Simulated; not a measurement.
# MnAu (P4/mmm): notebook

Runs on MnAu. Level: PBE. Tasks: single point.

Program: an electronic-structure code. These are calculated values, not measurements. Logs are shortened: lines on timing, memory, paths and dates and some standing lists are left out, and cuts for length are marked.

### Step 1. The crystal as given

Symmetry: P4/mmm, No. 123, tetragonal system. The conventional cell has a = 3.189 Å, b = 3.189 Å, c = 3.310 Å, α = 90.00°, β = 90.00°, γ = 90.00°. Around Au (site symmetry 4/mmm) lie 8 Mn at 2.80 Å and 4 Au at 3.19 Å. Around Mn (site symmetry 4/mmm) lie 8 Au at 2.80 Å and 4 Mn at 3.19 Å.

The cell comes from a database or a generator and needn't be the stable form of this composition.

### Step 2. Single point, PBE

input.yaml reads:

```yaml
crystal:
  lattice:
    - [3.188725, 0.0, 0.0]
    - [0.0, 3.188725, 0.0]
    - [0.0, 0.0, 3.309863]
  atoms:
    - { symbol: Au, position: [0.0, 0.0, 0.0] }
    - { symbol: Mn, position: [0.5, 0.5, 0.5] }
hamiltonian:
  xc: pbe
  pseudopotentials: { kind: paw }
kpoints:
  mp_grid: { grid: [8, 8, 8] }
scf:
  occupations: { method: fermi_dirac, width: 0.05 }
output:
  forces: true
  stress: true
  eigenvalues: true
```

Potentials or basis: built-in PAW.

On the command line:

```
$ dft run input.yaml --threads 2 --pin off --max-ram 5632MiB --backend cpu --events-out ev --progress --plain --runs-dir out
```

What it wrote:

```text
Warning: RAYON_NUM_THREADS=2 ignored (pool sized by the plan → 2); use --threads N
Engine: dft, aarch64-unknown-linux-gnu
Pseudopotentials: kind: paw
Pseudopotential: Au, paw, valence charge 19, recommended cutoff 420 eV (normal), Au.paw
Pseudopotential: Mn, paw, valence charge 15, recommended cutoff 420 eV (normal), Mn.paw
Functional definition: PBE
  parameter kappa = 0.804
  parameter beta = 0.06672455060314922
  exchange = pbe_x(kappa = kappa, mu = beta*pi^2/3)
  correlation = pbe_c(beta = beta)
Crystal: 2 atoms, lattice volume = 33.655 Å³
Basis set: ecut = 420 eV, 675 PW (Γ), exchange–correlation on 48×48×48 points (8 copies of the dense FFT grid, shifted against one another)
Bands: 21, of which v1, the nominal top of the filled ones, is band 17 counted from 1 (16 counted from 0)
Symmetry: 16 space group operations
Space group: P4/mmm (ITA 123), of the structure as read, at distance tolerance 3.2e-5 Å
k-points: 75 of 512
Non-local potential: Au, projectors of the file, l = 0: 3, l = 1: 2, l = 2: 2, l = 3: 1
Non-local potential: Mn, projectors of the file, l = 0: 3, l = 1: 2, l = 2: 3, l = 3: 1
PAW form: soft (Blöchl's): semilocal exchange-correlation on the pseudo side does not see the compensation charge
PAW one-centre angular grid: Au, 590 points (default); XC on 64 Gauss nodes
PAW one-centre angular grid: Mn, 590 points (default); XC on 64 Gauss nodes
Initial density: superposition of atomic densities (neutral atoms: chi_scale 0, normalization atom), corrected by the library's trained network
Initial wavefunctions: pseudopotential atomic-orbital guess
Functional: x = pbe(κ = 0.804, μ = 0.2195149727645171), c = pbe(β = 0.06672455060314922)
SCF iter   1: F=—  HF=-17046.533483 eV  |F-HF|=—  |Δ(HF+E_count)|=         —  Δρ=9.32e-3  dr2=3.17e-2  ethr=1.77e-3  ⟨swp⟩=4.3  Hψ=5821  notcnv=0
preconditioner: auto → none  [metal: Δε(μ)=0.003 eV  Ē_g=5.702 eV  σ=0.050 eV  W_gap=0.02  n_scr=6 (ndim 8)  ℏωp=27.2 eV  f_vac=0.000  D(μ)=4.42/eV (n_scr^D=80)  sad-step TF]
SCF iter   2: F=—  HF=-17046.532638 eV  |F-HF|=—  |Δ(HF+E_count)|=   8.45e-4  Δρ=6.37e-3  dr2=1.65e-2  ethr=9.31e-5  ⟨swp⟩=1.4  Hψ=2215  notcnv=0
SCF iter   3: F=—  HF=-17046.531712 eV  |F-HF|=—  |Δ(HF+E_count)|=   9.25e-4  Δρ=4.56e-3  dr2=2.07e-3  ethr=4.84e-5  ⟨swp⟩=2.0  Hψ=1777  notcnv=0
SCF iter   4: F=—  HF=-17046.531136 eV  |F-HF|=—  |Δ(HF+E_count)|=   5.76e-4  Δρ=6.35e-4  dr2=3.62e-5  ethr=6.09e-6  ⟨swp⟩=1.0  Hψ=1578  notcnv=0
SCF iter   5: F=—  HF=-17046.531125 eV  |F-HF|=—  |Δ(HF+E_count)|=   1.10e-5  Δρ=6.46e-5  dr2=4.96e-7  ethr=1.06e-7  ⟨swp⟩=2.2  Hψ=2785  notcnv=0
SCF iter   6: F=—  HF=-17046.531126 eV  |F-HF|=—  |Δ(HF+E_count)|=   4.54e-7  Δρ=2.11e-5  dr2=1.06e-7  ethr=2.94e-10  ⟨swp⟩=6.0  Hψ=7760  notcnv=0
SCF iter   7: F=-17046.531126 eV  HF=-17046.531126 eV  |F-HF|=6.51e-10  |Δ(HF+E_count)|=   3.22e-9  Δρ=3.68e-6  dr2=1.24e-9  ethr=2.94e-10  ⟨swp⟩=4.0  Hψ=5389  notcnv=0
SCF 1 converged in 7 iterations: F = -17046.531126 eV  dr2 = 1.24e-9
SCF converged after 7 iterations
Free energy (F): -17046.531126 eV
Harris-Foulkes:  -17046.531126 eV  (|F-HF|=6.51e-10)
Internal energy: -17046.493974 eV  (E = F + TS)
E sigma→0 (E₀):  -17046.512550 eV
Entropy (-TS):   -0.037152 eV (-18.576 meV/atom)
Fermi energy:    16.216164 eV
--- Per-component energies (eV) ---
  E_band       = -499.272564
  E_kinetic    = 903.904240
  E_local      = -3746.386351  (includes V_loc(G=0)·N_el)
  E_nonlocal   = 315.582236
  E_hartree    = 1552.791633
  E_xc         = -339.289990
  E_vxc        = -417.515629  (∫ρ·V_xc dr)
  E_paw        = -11006.151520  (= ΣΔE_a)
  E_vpaw       = -660.443034  (= ΣTr[D̂ρ^β])
  E_aug_tail   = 0.001468  (compensation charges beyond the density's cutoff)
  E_ewald      = -4726.945689
  E_smearing   = -0.037152  (= −TS)
  E_closure    = 0.000000  (closes the sum)
  Σ components = -17046.531126   (vs F -17046.531126, Δ=0.00e0)
--- Forces (eV/Å), atoms counted from 1 ---
  atom   1  Au    -0.00000000     0.00000000     0.00000000
  atom   2  Mn     0.00000000     0.00000000     0.00000000
  max |Σ_I F_I| component: 9.98e-29 eV/Å
--- Stress (GPa, compression-positive) ---
      -19.619793       0.000000       0.000000
        0.000000     -19.619793       0.000000
        0.000000       0.000000     -18.456331
  P = ⅓ Tr σ = -19.2320 GPa (-192.320 kbar)
--- Band table (eV; the first three rows and the last of 75) ---
  k-point 0: bands = ["-89.2333", "-62.7474", "-40.6313", "-40.6229", "-40.6229", "-31.4977", "-31.4849", "-31.4849", "8.0257", "10.8517", "10.8771", "12.6667", "12.6667", "12.8210", "15.8206", "15.9696", "16.7597", "16.7734", "16.7734", "22.6063", "23.6956"]
  k-point 1: bands = ["-89.2332", "-62.7473", "-40.6341", "-40.6226", "-40.6226", "-31.5005", "-31.4848", "-31.4848", "8.2739", "10.9193", "11.0049", "12.6232", "12.6232", "12.8600", "15.7225", "15.9814", "16.5893", "16.5893", "16.7050", "21.1784", "24.2284"]
  k-point 2: bands = ["-89.2331", "-62.7470", "-40.6411", "-40.6219", "-40.6219", "-31.5073", "-31.4847", "-31.4847", "8.9593", "11.0948", "11.3651", "12.5184", "12.5184", "12.9587", "15.4727", "15.9226", "16.2108", "16.2108", "16.5684", "18.8349", "25.6268"]
  k-point 74: bands = ["-89.2314", "-62.7430", "-40.6513", "-40.6513", "-40.6457", "-31.5117", "-31.5093", "-31.5093", "11.1045", "11.2065", "11.2065", "13.7071", "13.8669", "14.4915", "14.5494", "14.5494", "16.7196", "16.8169", "19.9700", "22.7364", "22.7364"]
```

Wall time 1.4 s (2 threads of Arm Neoverse V2, shared host); peak memory 0.34 GiB.

What came out:

* Free energy: -17046.5311 eV
* Pressure: -19.2 GPa
* Band gap on the k mesh: none (metal or under the smearing width)

Stress tensor (GPa, compression positive):
```
-19.62   0.00   0.00
  0.00 -19.62   0.00
  0.00   0.00 -18.46
```

### Step 3. Single point, PBE, collinear spin, ferromagnetic start

input.yaml: that of step 2 with these lines changed.

```diff
@@ -7,3 +7,3 @@
     - { symbol: Au, position: [0.0, 0.0, 0.0] }
-    - { symbol: Mn, position: [0.5, 0.5, 0.5] }
+    - { symbol: Mn, position: [0.5, 0.5, 0.5], spin: 4.0 }
 hamiltonian:
@@ -11,2 +11,4 @@
   pseudopotentials: { kind: paw }
+magnetization:
+  spin_polarized: true
 kpoints:
@@ -19 +21,5 @@
   eigenvalues: true
+  write_density: true
+  write_potential: true
+  elf: true
+  volumetric_format: npy
```

Potentials or basis: built-in PAW.

On the command line:

```
$ dft run input.yaml --threads 2 --pin off --max-ram 5632MiB --backend cpu --events-out ev --progress --plain --runs-dir out
```

Wall time 4.9 s (2 threads of Arm Neoverse V2, shared host); peak memory 0.38 GiB.

It converged, with:

```yaml
Free_energy: -17048.1589 eV
Pressure: -1.5 GPa
Band_gap_on_the_k_mesh: none (metal or under the smearing width)
Net_moment: 4.11 μB per cell
Absolute_moment: 4.27 μB per cell
Site_moments: Au +0.08; Mn +3.94 μB
```

Stress tensor (GPa, compression positive):
```
-1.23  0.00  0.00
 0.00 -1.23  0.00
 0.00  0.00 -1.89
```

Levels at points of the mesh, in eV from the Fermi level:
Spin up:
| k point | band 15 | band 16 | band 17 | band 18 | band 19 | band 20 | band 21 | band 22 | band 23 |
| --- | --- | --- | --- | --- | --- | --- | --- | --- | --- |
| (0.00, 0.00, 0.00) | -2.50 | -2.34 | -1.57 | -1.53 | -1.53 | 5.38 | 6.47 | 6.47 | 10.99 |
| (0.00, 0.00, -0.50) | -3.41 | -2.64 | -2.64 | -2.50 | -2.16 | -1.53 | 12.02 | 12.02 | 12.19 |
| (0.00, -0.50, 0.00) | -3.36 | -2.78 | -2.65 | -2.22 | -2.04 | -1.24 | 11.36 | 11.79 | 12.36 |
| (0.00, -0.50, -0.50) | -2.39 | -1.98 | -1.34 | -1.33 | -0.96 | -0.96 | 2.25 | 4.73 | 12.88 |
| (-0.50, -0.50, 0.00) | -2.21 | -1.92 | -1.30 | -1.30 | -0.74 | -0.74 | 2.55 | 5.09 | 12.30 |
| (-0.50, -0.50, -0.50) | -3.08 | -2.91 | -1.99 | -1.90 | 3.12 | 5.31 | 5.34 | 5.34 | 5.57 |
Spin down:
```tsv
k point	band 11	band 12	band 13	band 14	band 15	band 16	band 17	band 18	band 19	band 20
(0.00, 0.00, 0.00)	-5.83	-3.97	-3.97	-3.82	0.80	0.96	1.83	1.83	1.84	5.85
(0.00, 0.00, -0.50)	-4.37	-4.37	-4.04	-3.61	-2.42	0.03	0.69	0.69	1.49	2.22
(0.00, -0.50, 0.00)	-4.58	-4.41	-3.83	-3.69	-1.96	0.11	0.47	0.67	1.41	2.49
(0.00, -0.50, -0.50)	-4.66	-4.60	-3.05	-1.56	-0.62	-0.61	1.11	1.84	1.88	2.15
(-0.50, -0.50, 0.00)	-4.83	-4.83	-2.89	-1.27	-0.39	-0.39	1.35	1.86	1.86	2.23
(-0.50, -0.50, -0.50)	-5.55	-3.02	-2.86	-1.23	-1.15	-1.15	2.16	2.26	3.04	6.67
```

### Step 4. Single point, PBE, collinear spin, random start

input.yaml: that of step 3 with these lines changed.

```diff
@@ -7,3 +7,3 @@
     - { symbol: Au, position: [0.0, 0.0, 0.0] }
-    - { symbol: Mn, position: [0.5, 0.5, 0.5], spin: 4.0 }
+    - { symbol: Mn, position: [0.5, 0.5, 0.5], spin: 3.63 }
 hamiltonian:
@@ -21,5 +21 @@
   eigenvalues: true
-  write_density: true
-  write_potential: true
-  elf: true
-  volumetric_format: npy
```

On the command line:

```
$ dft run input.yaml --threads 2 --pin off --max-ram 5632MiB --backend cpu --events-out ev --progress --plain --runs-dir out
```

Run time: 4.2 s. Hardware: 2 threads of Arm Neoverse V2, shared host; peak memory 0.38 GiB.

Results (log left out):

| Property | Result |
| --- | --- |
| Free energy | -17048.1589 eV |
| Pressure | -1.5 GPa |
| Band gap on the k mesh | none (metal or under the smearing width) |
| Net moment | 4.11 μB per cell |
| Absolute moment | 4.27 μB per cell |
| Site moments | Au +0.08; Mn +3.94 μB |

Stress tensor (GPa, compression positive):
```
-1.23  0.00  0.00
 0.00 -1.23  0.00
 0.00  0.00 -1.89
```

Levels at points of the mesh, in eV from the Fermi level:
Spin up:
| k point | band 17 | band 18 | band 19 | band 20 | band 21 | band 22 |
| --- | --- | --- | --- | --- | --- | --- |
| (0.00, 0.00, 0.00) | -1.57 | -1.53 | -1.53 | 5.38 | 6.47 | 6.47 |
| (0.00, 0.00, -0.50) | -2.64 | -2.50 | -2.16 | -1.53 | 12.02 | 12.02 |
| (0.00, -0.50, 0.00) | -2.65 | -2.22 | -2.04 | -1.24 | 11.36 | 11.79 |
| (0.00, -0.50, -0.50) | -1.34 | -1.33 | -0.96 | -0.96 | 2.25 | 4.73 |
| (-0.50, -0.50, 0.00) | -1.30 | -1.30 | -0.74 | -0.74 | 2.55 | 5.09 |
| (-0.50, -0.50, -0.50) | -1.99 | -1.90 | 3.12 | 5.31 | 5.34 | 5.34 |
Spin down:
```csv
k point,band 13,band 14,band 15,band 16,band 17,band 18
"(0.00, 0.00, 0.00)",-3.97,-3.82,0.80,0.96,1.83,1.83
"(0.00, 0.00, -0.50)",-4.04,-3.61,-2.42,0.03,0.69,0.69
"(0.00, -0.50, 0.00)",-3.83,-3.69,-1.96,0.11,0.47,0.67
"(0.00, -0.50, -0.50)",-3.05,-1.56,-0.62,-0.61,1.11,1.84
"(-0.50, -0.50, 0.00)",-2.89,-1.27,-0.39,-0.39,1.35,1.86
"(-0.50, -0.50, -0.50)",-2.86,-1.23,-1.15,-1.15,2.16,2.26
```

Spin-orbit coupling is left out, which matters for the levels of Au.

### Step 5. Overview

| spin | gap on the mesh (eV) | pressure (GPa) | moment (μB) |
| --- | --- | --- | --- |
| off | none | -19.2 | - |
| collinear, ferromagnetic start | none | -1.5 | 4.11 |
| collinear, random start | none | -1.5 | 4.11 |

Alike in all rows: task single point; level PBE; potentials or basis built-in PAW; cell as given; k mesh 8 × 8 × 8; cutoff (eV) 420; smearing fermi-dirac 0.05 eV.

Every run on the cell as given and a fine mesh finds a metal.

Total energies depend on the potentials used, so only differences within one code and one set of settings carry meaning.
